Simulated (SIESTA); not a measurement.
YVO4:

```
Y V O
1.0
    -3.55000    3.55000    3.13500
     3.55000   -3.55000    3.13500
     3.55000    3.55000   -3.13500
Y V O
2 2 8
Direct
  0.75000 0.25000 0.50000
  0.00000 0.00000 0.00000
  0.25000 0.75000 0.50000
  0.50000 0.50000 0.00000
  0.65000 0.84000 0.19000
  0.59000 0.90000 0.69000
  0.65000 0.46000 0.81000
  0.21000 0.90000 0.31000
  0.10000 0.79000 0.69000
  0.16000 0.35000 0.81000
  0.10000 0.41000 0.31000
  0.54000 0.35000 0.19000
```

* Program: SIESTA 5.4.2
* Task: single point
* Functional: PBE
* Potentials or basis: PseudoDojo 0.4 standard (PBE files)
* Basis: DZP (energy shift 0.003 Ry; two zetas on semicore shells)
* Grid cutoff: 800 Ry
* Energy shift: 0.003 Ry
* k mesh: 6 × 6 × 6
* Occupations: fermi-dirac, width 0.05 eV
* Spin: collinear spin, ferromagnetic start
* Starting moments: [0.0, 0.0, 2.0, 2.0, 0.0, 0.0, 0.0, 0.0, 0.0, 0.0, 0.0, 0.0] μB

On this cell: pressure 15.9 GPa; largest force 3.837 eV/Å; net moment 0.00 μB per cell; band gap on the k mesh 3.08 eV, direct.

The same run follows on a disturbed copy (atoms moved at random, drawn with an rms of 0.05 Å):

```
Y V O
1.0
    -3.55000    3.55000    3.13500
     3.55000   -3.55000    3.13500
     3.55000    3.55000   -3.13500
Y V O
2 2 8
Cartesian
  0.0539 3.5700 1.5395
  -0.0034 -0.0033 -0.0187
  3.5365 -0.0082 1.5190
  0.0202 0.0114 3.1504
  1.3205 -0.0352 4.0798
  3.5747 1.3403 2.5181
  2.2065 3.5148 0.9624
  3.5277 -1.2869 2.5516
  4.9121 0.0039 0.6482
  3.5288 2.2116 -0.9466
  2.2344 0.0170 0.6108
  0.0039 1.3515 2.1912
```

What changes?

The energy moves by +24.9 meV/atom; pressure 17.6 GPa; largest force 6.570 eV/Å; net moment 0.00 μB per cell; band gap on the k mesh 3.13 eV, direct.

Forces in eV/Å, atoms in the order of the input:
```
Y   -0.354 -0.051 -0.272
Y   -0.072 -0.002  0.230
V    1.748  1.166  3.131
V   -2.058 -0.392 -1.625
O    4.218  0.097  4.006
O   -0.116  1.928  2.282
O   -1.879  0.170  2.762
O   -0.054 -3.212  2.842
O    3.120 -0.101 -3.496
O    0.155 -2.164 -2.695
O   -4.809  0.001 -4.476
O    0.101  2.559 -2.689
```

Stress tensor (GPa, compression positive):
```
20.79 -0.23  2.69
-0.23 12.42 -1.46
 2.69 -1.46 19.49
```

Caveats: the basis of atomic orbitals isn't converged, which shifts pressures, moduli and gaps; so large a pressure means that the cell lies far from this level's equilibrium, or that cutoff or potentials fall short (some runs); forces of over 1 eV/Å show positions far from the minimum, so gaps and moduli don't describe the material at rest (some runs).

A k mesh can miss the band edges.

Cost: two timed runs behind this (PBE single point; inputs of 12 atoms) took 11 min of wall time each, on one thread of Arm Neoverse V2. Launch command: `siesta YVO4.fdf > YVO4.out 2>&1`. The hosts were shared with other jobs.
